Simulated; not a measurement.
Settings compared: ZrVF$_{6}$

Run with:

```bash
dft run input.yaml --threads 1 --pin off --max-ram 2560MiB --backend cpu --events-out ev --progress --plain --runs-dir out
```

The input file (plane waves):

```yaml
crystal:
  lattice:
    - [0.0, 4.0821905, 4.0821905]
    - [4.0821905, 0.0, 4.0821905]
    - [4.0821905, 4.0821905, 0.0]
  atoms:
    - { symbol: F, position: [0.24575, 0.75425, 0.24575] }
    - { symbol: F, position: [0.24575, 0.75425, 0.75425] }
    - { symbol: F, position: [0.75425, 0.24575, 0.75425] }
    - { symbol: F, position: [0.75425, 0.24575, 0.24575] }
    - { symbol: F, position: [0.24575, 0.24575, 0.75425] }
    - { symbol: F, position: [0.75425, 0.75425, 0.24575] }
    - { symbol: Zr, position: [0.0, 0.0, 0.0] }
    - { symbol: V, position: [0.5, 0.5, 0.5], spin: 2.3 }
kpoints:
  mp_grid: { grid: [4, 4, 4], shift: [0, 0, 0] }
magnetization:
  spin_polarized: true
scf:
  occupations: { method: fermi_dirac }
hamiltonian:
  pseudopotentials: { kind: paw }
  xc: r2scan
basis:
  ecutwfc: 500
output:
  forces: true
  stress: true
  eigenvalues: true
relax:
  max_steps: 40
  cell: {}
```

Origin of the cell: a database entry, scaled a little.

The smearing width isn't typed, so it takes its default of 0.1 eV.

Output of this run (shortened):

```
Pseudopotentials: kind: paw
Pseudopotential: F, paw, valence charge 7, recommended cutoff 500 eV (meta_gga), F.paw
Pseudopotential: Zr, paw, valence charge 12, recommended cutoff 500 eV (meta_gga), Zr.paw
Pseudopotential: V, paw, valence charge 13, recommended cutoff 500 eV (meta_gga), V.paw
Functional definition: r2SCAN
  exchange = r2scan_x(k0 = k0, k1 = k1, a1 = a1)
  correlation = r2scan_c
Crystal: 8 atoms, lattice volume = 136.054 Å³
Basis set: ecut = 500 eV, 3479 PW (Γ), exchange–correlation on 180×180×180 points (64 copies of the dense FFT grid, shifted against one another)
Bands: 43, of which v1, the nominal top of the filled ones, is band 34 counted from 1 (33 counted from 0)
Symmetry: 48 space group operations
[… 13 lines left out …]
Initial density: superposition of atomic densities (chi_scale 0.1, normalization cell, long waves kept (reshape's long-wave potential 0.01 eV rms))
Starting moments: Σ|m| = 2.3 μB on 1 of 8 sites
Functional: x = r2scan, c = r2scan; τ floored in thin density (d = 2e-4 eV/Å³)
SCF iter   1: F=—  HF=-11984.917808 eV  Δρ=8.35e-2  dr2=1.78e1  dr2_τ=1.72e-1  dr2_m=1.22e0  M=3.000 μB ∫|m|=3.089 μB  defer=7
SCF iter   2: F=—  HF=-11982.876769 eV  Δρ=2.88e-2  dr2=5.01e0  dr2_τ=4.91e-2  dr2_m=2.26e-2  M=3.000 μB ∫|m|=3.051 μB  defer=28  κ⁻¹=1.0e0(r=1)
SCF iter   3: F=—  HF=-11982.578272 eV  Δρ=1.39e-2  dr2=1.21e0  dr2_τ=9.19e-3  dr2_m=8.83e-3  M=3.000 μB ∫|m|=3.045 μB  defer=14  κ⁻¹=6.9e-2(r=2)
SCF iter   4: F=—  HF=-11982.555437 eV  Δρ=7.46e-3  dr2=2.94e-1  dr2_τ=3.60e-3  dr2_m=5.03e-4  M=3.000 μB ∫|m|=3.059 μB  defer=13  κ⁻¹=8.6e-3(r=3)
SCF iter   5: F=—  HF=-11982.538883 eV  Δρ=3.72e-3  dr2=6.89e-2  dr2_τ=1.10e-3  dr2_m=6.40e-4  M=3.000 μB ∫|m|=3.067 μB  defer=13
[… 5 lines left out …]
SCF iter  11: F=—  HF=-11982.568576 eV  Δρ=5.18e-5  dr2=1.26e-5  dr2_τ=2.80e-7  dr2_m=3.63e-8  M=3.000 μB ∫|m|=3.063 μB  defer=13  κ⁻¹=1.0e-4(r=6)
SCF iter  12: F=—  HF=-11982.568646 eV  Δρ=2.33e-5  dr2=1.56e-6  dr2_τ=4.50e-8  dr2_m=2.77e-8  M=3.000 μB ∫|m|=3.063 μB  defer=13  κ⁻¹=1.2e-5(r=7)
SCF iter  13: F=—  HF=-11982.568653 eV  Δρ=1.53e-5  dr2=1.05e-6  dr2_τ=1.76e-8  dr2_m=2.05e-9  M=3.000 μB ∫|m|=3.062 μB  defer=13  κ⁻¹=2.0e-6(r=8)
SCF iter  14: F=—  HF=-11982.568662 eV  Δρ=3.98e-6  dr2=9.03e-8  dr2_τ=9.22e-10  dr2_m=4.15e-9  M=3.000 μB ∫|m|=3.062 μB  defer=13  κ⁻¹=5.2e-7(r=8)
SCF iter  15: F=-11982.568662 eV  HF=-11982.568662 eV  Δρ=2.66e-6  dr2=2.13e-8  dr2_τ=5.99e-10  dr2_m=4.56e-10  M=3.000 μB ∫|m|=3.062 μB
relax step   1: F+E_penalty+E_count = -11982.568662 eV  Δ(F+E_penalty+E_count) = +0.000e0 eV  max|allowed force component| = 3.487e-1 eV/Å  Δτ_max = 0.0000 Å  P = +0.059 GPa  Ω = 136.054 Å³ […]
relax step   2: F+E_penalty+E_count = -11982.582021 eV  Δ(F+E_penalty+E_count) = -1.336e-2 eV  max|allowed force component| = 9.359e-2 eV/Å  Δτ_max = 0.0099 Å  P = -0.432 GPa  Ω = 135.886 Å³ […]
relax step   3: F+E_penalty+E_count = -11982.585994 eV  Δ(F+E_penalty+E_count) = -3.972e-3 eV  max|allowed force component| = 1.350e-3 eV/Å  Δτ_max = 0.0061 Å  P = +0.026 GPa  Ω = 134.782 Å³ […]
relax step   4: F+E_penalty+E_count = -11982.584774 eV  Δ(F+E_penalty+E_count) = +1.219e-3 eV  max|allowed force component| = 1.252e-3 eV/Å  Δτ_max = 0.0000 Å  P = +0.032 GPa  Ω = 134.782 Å³  stress off target by 3.15e-2 GPa […]
SCF 4 converged in 10 iterations: F = -11982.584774 eV  dr2 = 1.85e-11
basis re-selected at this cell: Δ(F+E_penalty+E_count) = +1.219e-3 eV, ΔP = +0.006 GPa vs the last step (what re-selecting the basis moved, of the pressure what is left beyond the Pulay corre […]
SCF converged after 10 iterations
Stability not checked: this state was not tested for a lower state beside it, because the mixer in use, unlike msr1, does not test its closes by its own steps (another_mixer; see scf.mixing.algorithm and scf.lower_state_search)
Magnetization: 2.9998 μB (34.9999 up, 32.0001 down)
Absolute magnetization: 3.0622 μB (∫|ρ↑−ρ↓|, with the PAW one-centre terms)
Spin contamination: 0.0034 ħ² per cell (⟨S²⟩ above its minimum at these occupations)
Per-site moments (μB) at R_I (Å): [(0.007737, 0.831629), (0.007737, 0.831629), (0.007737, 0.831629), (0.007737, 0.831629), (0.007737, 0.831629), (0.007737, 0.831629), (0.039696, 0.831629), (2.220876, 0.847014)]
Free energy (F): -11982.584774 eV
Harris-Foulkes:  -11982.584774 eV  (|F-HF|=2.36e-11)
Internal energy: -11982.584482 eV  (E = F + TS)
E sigma→0 (E₀):  -11982.584628 eV
Entropy (-TS):   -0.000292 eV (-0.037 meV/atom)
Fermi energy:    6.036494 eV
--- Per-component energies (eV) ---
  E_band       = -885.675446
  E_kinetic    = 1914.733225
  E_local      = -7384.246964  (includes V_loc(G=0)·N_el)
  E_nonlocal   = 474.364979
  E_hartree    = 2915.281796
  E_xc         = -755.772734
  E_vxc        = -1089.961740  (∫ρ·V_xc dr)
  E_paw        = -5315.122035  (= ΣΔE_a)
  E_vpaw       = -707.736252  (= ΣTr[D̂ρ^β])
  E_aug_tail   = 0.006096  (compensation charges beyond the density's cutoff)
  E_vtau       = 76.601620  (kinetic-family band-sum trace: ∫τ·v_τ [+ j·A + Jᵃ·Aᵃ] dr)
  E_ewald      = -3831.209974
  E_core_change = -0.618872  (= ΣΔE_core)
  E_smearing   = -0.000292  (= −TS)
  Σ components = -11982.584774   (vs F -11982.584774, Δ=0.00e0)
--- Forces (eV/Å), atoms counted from 1 ---
  atom   1  F      0.000000    -0.001252    -0.000000
  atom   2  F      0.001252     0.000000    -0.000000
  atom   3  F     -0.000000     0.001252     0.000000
  atom   4  F     -0.001252    -0.000000     0.000000
  atom   5  F     -0.000000     0.000000    -0.001252
  atom   6  F      0.000000     0.000000     0.001252
  atom   7  Zr    -0.000000     0.000000    -0.000000
  atom   8  V      0.000000    -0.000000    -0.000000
  max |Σ_I F_I| component: 2.17e-18 eV/Å
--- Stress (GPa, compression-positive) ---
        0.031531      -0.000000      -0.000000
       -0.000000       0.031531      -0.000000
       -0.000000      -0.000000       0.031531
  P = ⅓ Tr σ = 0.0315 GPa (0.315 kbar)
--- Relaxed structure (3 steps of the walk, 3 accepted, 1 SCFs on fresh bases) ---
  F+E_penalty+E_count = -11982.584774 eV   max|allowed force component| = 1.252e-3 eV/Å   (the final SCF, on the basis selected at the relaxed cell)
  cell:  # Å, volume = 134.7824 Å³
    - [0.0, 4.069438, 4.069438]
    - [4.069438, 0.0, 4.069438]
    - [4.069438, 4.069438, 0.0]
  atoms:
    - { symbol: F, position: [0.247709, 0.752291, 0.247709] }
    - { symbol: F, position: [0.247709, 0.752291, 0.752291] }
    - { symbol: F, position: [0.752291, 0.247709, 0.752291] }
    - { symbol: F, position: [0.752291, 0.247709, 0.247709] }
    - { symbol: F, position: [0.247709, 0.247709, 0.752291] }
    - { symbol: F, position: [0.752291, 0.752291, 0.247709] }
    - { symbol: Zr, position: [-1.195e-19, 0.0, 0.0] }
    - { symbol: V, position: [0.5, 0.5, 0.5] }
```

The same input was run again with these changes:

1. `hamiltonian.hubbard` default → { sites: [{ species: Zr, l: d, u_eff: 1.0 }], double_counting: amf }; `crystal.symmetry` default → { detect: false }; `kpoints.mp_grid.grid` [4, 4, 4] → [3, 3, 3]
2. `kpoints.mp_grid.grid` [4, 4, 4] → [3, 3, 3]; `crystal.symmetry` default → { detect: false }
3. `relax.f_tol` default → 0.02; `relax.max_displacement` default → 0.05; `hamiltonian.hubbard` default → { sites: [{ species: Zr, l: d, u_eff: 4.0 }], double_counting: amf }
4. `basis.ecutwfc` 500 → "50 eV"; `scf.max_iter` default → 100

| run | end | SCF iterations | volume (Å³/atom) | max force component (eV/Å) | gap on mesh (eV) | moment (μB) | ΔE(σ→0) (meV/atom) |
| --- | --- | --- | --- | --- | --- | --- | --- |
| base | converged | 41 | 16.85 | 0.001 | 1.76 | 3.00 | 0 |
| 1 | converged | 65 | 16.85 | 0.000 | 1.82 | 3.00 | – |
| 2 | converged | 51 | 16.85 | 0.000 | 1.80 | 3.00 | -0.13 |
| 3 | converged | 54 | 16.86 | 0.001 | 1.86 | 3.00 | – |
| 4 | SCF not converged | 385 | – | – | – | – | – |

Energies are compared only where functional, datasets, charge and starting cell are the same.

Caveats of the base run: one start, so the magnetic state may not be the lowest; the relaxation held the start's symmetry, so the end may be a saddle point.

Run 1: the displaced walk ended near the symmetry of the start; the end state was compared with a single point and may differ; the program displaced the start to leave a saddle point.
Run 2: the displaced walk ended near the symmetry of the start; the program displaced the start to leave a saddle point.
Run 3: the end state was compared with a single point and may differ.

Time of the base run: 54 s on 1 thread of Intel(R) Xeon(R) Platinum 8488C (Sapphire Rapids), with other jobs on the host, peak memory 0.95 GiB, from the program's own first density.
